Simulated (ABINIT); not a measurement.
Crystal: Mo2C.

```
Mo C
1.0
     3.05605    0.00000    0.00000
    -1.52802    2.64662    0.00000
     0.00000    0.00000    4.63896
Mo C
2 1
Direct
  0.66667 0.33333 0.75023
  0.33333 0.66667 0.24977
  0.00000 0.00000 0.50000
```

The cell comes from a database or a generator and needn't be the stable form of this composition.

Base run:

| Quantity | Value |
| --- | --- |
| Program | ABINIT 10.8.3 (patched build) |
| Functional | LDA |
| Potentials or basis | JTH PAW LDA v2.0 |
| Cutoff | 517 eV |
| k mesh | 10 × 10 × 6 |
| Occupations | fermi-dirac, width 0.05 eV |
| Spin | no spin polarisation |

Its results: band gap on the k mesh none (metal or under the smearing width); pressure -10.5 GPa; largest force 0.241 eV/Å.

Task: The run is repeated on the same cell with these changes: functional from LDA to PBEsol; potentials or basis from JTH PAW LDA v2.0 to PseudoDojo NC SR PBEsol v0.4.1 standard; cutoff from 517 eV to 1116 eV. What comes out?

Result: Band gap on the k mesh none (metal or under the smearing width); pressure -5.3 GPa; largest force 0.082 eV/Å.

Not every run made on this cell is shown here.

Wall time of the runs with 3 atoms in the input: LDA band structure, 68 s; PBEsol band structure, 4.5 min. They ran on one thread of Arm Neoverse V1. Launch command: `abinit run.abi > log 2>&1`. This isn't a like-for-like benchmark. The hosts were shared with other jobs, which can slow a run.
